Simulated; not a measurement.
MgZnO2: equation of state with PBE

The system is MgZnO2.

```xyz
4
Lattice="1.5218 0.8786 4.9465 -1.5218 0.8786 4.9465 0.0000 -1.7572 4.9465" Properties=species:S:1:pos:R:3 pbc="T T T"
Zn    0.0000    0.0000    7.4197
Mg    0.0000    0.0000    0.0000
O     0.0000    0.0000   11.0863
O     0.0000    0.0000    3.7531
```

The cell comes from a database or a generator and needn't be the stable form of this composition.

* Program: an electronic-structure code
* Task: equation of state
* Functional: PBE
* Potentials or basis: built-in PAW
* Cutoff: 420 eV
* Density cutoff: 1680 eV
* k mesh: 10 × 10 × 10
* Occupations: fermi-dirac, width 0.05 eV
* Spin: no spin polarisation

```
Equilibrium volume                        : 9.88 Å³/atom
Bulk modulus at fixed shape and positions : 157 GPa
Pressure derivative of the bulk modulus   : 4.3
```

Energy against volume, from the lowest point:
```csv
volume (Å³/atom),energy (meV/atom)
9.326,17.00
9.524,6.76
9.722,1.23
9.921,0.00
10.119,2.59
10.318,8.61
10.516,17.75
```

All runs of the series together: 17 s on 2 threads of Arm Neoverse V2, on a shared host.

Caveat: the cell was scaled at fixed shape and fractional positions, which overstates the stiffness of a crystal with free parameters, most of all of layers and chains.
